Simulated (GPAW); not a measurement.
Crystal: Li2Se.

```xyz
3
Lattice="0.0000 3.0025 3.0025 3.0025 0.0000 3.0025 3.0025 3.0025 0.0000" Properties=species:S:1:pos:R:3 pbc="T T T"
Se    0.0000    0.0000    0.0000
Li    4.5038    4.5038    4.5038
Li    1.5012    1.5012    1.5012
```

| Quantity | Value |
| --- | --- |
| Program | GPAW 26.7.0 |
| Task | relaxation of cell and atoms |
| Functional | PBEsol |
| Dispersion | D3(BJ) |
| Potentials or basis | PAW data sets generated in the run's folder for this functional |
| Cutoff | 800 eV |
| Basis | pw |
| k mesh | 8 × 8 × 8 |
| Occupations | fermi-dirac, width 0.05 eV |
| Spin | no spin polarisation |

At the start: pressure -2.9 GPa; volume 18.05 Å³/atom.

Task: Where does the relaxation end?

Result: Over 4 steps the energy falls by 14.9 meV/atom and the volume is 16.54 Å³/atom (-8.4 %); space group Fm-3m (No. 225, to 0.05 Å).

The path:
```tsv
step	energy change (eV)	largest force (eV/Å)	pressure (GPa)	volume (Å³)
1	0.0000	0.0000	-2.94	54.14
2	-0.0046	0.0000	-2.81	53.88
3	-0.0444	0.0000	0.30	49.22
4	-0.0448	0.0000	-0.02	49.61
```

Final structure:
```yaml
crystal:
  lattice:
    - [0.00000, 2.91646, 2.91646]
    - [2.91646, 0.00000, 2.91646]
    - [2.91646, 2.91646, 0.00000]
  atoms:
    - { symbol: Se, position: [0.00000, 0.00000, 0.00000] }
    - { symbol: Li, position: [0.75000, 0.75000, 0.75000] }
    - { symbol: Li, position: [0.25000, 0.25000, 0.25000] }
```

Caveat: the real-space grid changes only in steps as the cell moves.

Run time: the PBEsol+D3(BJ) cell relaxation behind this (3 atoms in its input) took 70 s of wall time on one thread of Arm Neoverse V1. The host was shared, so the time is rough.
